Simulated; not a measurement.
FeO2: the effect of functional

FeO2:

```xyz
3
Lattice="1.5252 0.8806 5.0177 -1.5252 0.8806 5.0177 0.0000 -1.7611 5.0177" Properties=species:S:1:pos:R:3 pbc="T T T"
Fe    0.0000    0.0000    7.5265
O     0.0000    0.0000    3.4936
O     0.0000    0.0000   11.5594
```

The cell comes from a database or a generator and needn't be the stable form of this composition.

The cell isn't the ideal one: volume scaled by 1.06.

Alike in all runs:

| Item | Value |
| --- | --- |
| Program | unnamed code |
| Task | single point |
| Potentials or basis | all-electron LAPW, scalar-relativistic |
| Cutoff | 372 eV (chosen from the basis error) |
| Basis error allowed | 0.002 eV/atom |
| k mesh | 10 × 10 × 10 |
| Occupations | fermi-dirac, width 0.05 eV |
| Spin | collinear spin, ferromagnetic start |
| Starting moments | [3.0, 0.0, 0.0] μB |

| functional | pressure (GPa) | moment (μB) |
| --- | --- | --- |
| LDA | -33.0 | 2.00 |
| PBEsol | -28.5 | 2.00 |
| r2SCAN | ? | ? |

Question: What does the run with functional r2SCAN give?

Answer: Pressure -16.7 GPa; moment 4.00 μB.

Caveats: a cell with one magnetic atom can't hold antiferromagnetic order, which such compounds often take.

Wall-clock times with 3 atoms in the input: LDA single point, 16 s; PBEsol single point, 19 s; r2SCAN single point, 21 s. They ran on 4 threads of Intel Xeon Platinum 8488C (Sapphire Rapids). Each time covers all that its run computed. The hosts were shared, so the times are rough. The program was a development build.
